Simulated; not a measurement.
Theory: DFT PBE, scalar-relativistic, plane waves, PAW. Settings: cutoff 420 eV, Γ-centred meshes spaced at most about 0.3 Å⁻¹ (2π included), Gaussian smearing. No spin polarisation in the final relaxations.

These are static total energies at zero pressure. Lower structures may exist.

Question: Order these relaxed structures of WN2 by energy, lowest first, with the energy over the lowest of them.
A.

```
CELL_PARAMETERS angstrom
2.92532 0.00000 0.00000
-1.46266 2.53340 0.00000
0.00000 0.00000 3.91261
ATOMIC_POSITIONS crystal
W 0.66667 0.33333 0.50000
N 0.00000 0.00000 0.81825
N 0.00000 0.00000 0.18175
```

B.

```
CELL_PARAMETERS angstrom
1.50890 0.87116 5.69828
-1.50890 0.87116 5.69828
0.00000 -1.74233 5.69828
ATOMIC_POSITIONS crystal
W 0.00000 0.00000 0.00000
N 0.27251 0.27251 0.27251
N 0.72749 0.72749 0.72749
```

Answer: A (0 meV/atom), B (392 meV/atom). Forms: A P-6m2; B cadmium chloride type, R-3m. Counting N atoms around W (those within 1.25 times the shortest such distance or 1.15 times the sum of covalent radii, 1.27 where that leaves under three): A has W 6; B has W 6. A holds N–N pairs (shortest 1.42 Å); in B the shortest N–N distance is 2.71 Å.

Weakly bound directions are ill-defined at this level, which has no dispersion term (R-3m), and this can change margins and order among such cells. These runs have no spin–orbit coupling, which can matter for W. The P-6m2 cell at 9.7 Å³/atom was relaxed from a Materials Project cell. The R-3m cell at 15.0 Å³/atom was relaxed from a cell as deposited in COD.

Some types were kept out of the candidates beforehand, so the set may lack a known form.

Of two of the runs behind this (PBE cell relaxation; inputs of 3 atoms), the shorter needed 79 s of wall time and the longer 3.5 min, on one thread of Intel Xeon at 2.5 GHz (Skylake/Cascade Lake). Launch command: `dft run input.yaml --threads 1 --pin off --max-ram 2560MiB --backend cpu --events-out ev --progress --plain --runs-dir out`. The hosts were shared with other jobs. The program was a development build.
